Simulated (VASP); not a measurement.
Input of a VASP 6.6.1 run:

INCAR

```
PREC     = Accurate       # precision mode
ENCUT    = 520            # plane-wave cutoff, eV
EDIFF    = 1E-8           # SCF threshold, eV
ISMEAR   = -1             # smearing method
SIGMA    = 0.08           # smearing width, eV
LREAL    = F              # projectors in reciprocal space
LASPH    = T              # aspherical terms in the spheres
NELM     = 100            # most SCF steps
ALGO     = Normal         # electronic algorithm
ISIF     = 2              # what is computed and relaxed
LWAVE    = F              # write WAVECAR
LCHARG   = F              # write CHGCAR
GGA      = PE             # functional
LEFG     = T            
NBANDS   = 16             # bands
```

The input KPOINTS:

```
Automatic mesh
0
Gamma
  10 10 10
```

POSCAR

```
LaTe
1.0
    0.0000000000      3.2322655204      3.2322655204
    3.2322655204      0.0000000000      3.2322655204
    3.2322655204      3.2322655204      0.0000000000
La Te
1 1
Direct
    0.0000000000      0.0000000000      0.0000000000
    0.5000000000      0.5000000000      0.5000000000
```

Potentials or basis: VASP PAW PBE potentials, release 64 (La, Te).

Run with:

```console
$ cat potpaw_PBE.64/La/POTCAR potpaw_PBE.64/Te/POTCAR > POTCAR
$ mpirun -np 1 vasp_std > vasp.out
```

(1) Predict the pressure.

(2) Estimate the band gap on the k mesh.

Answers

(1) 0.6 GPa.

(2) none (metal or under the smearing width).

The VASP run behind this (2 atoms in its input) needed 41 s on one MPI rank of AMD EPYC 9R45 (Zen 5). The host was shared with other jobs, which can slow a run.
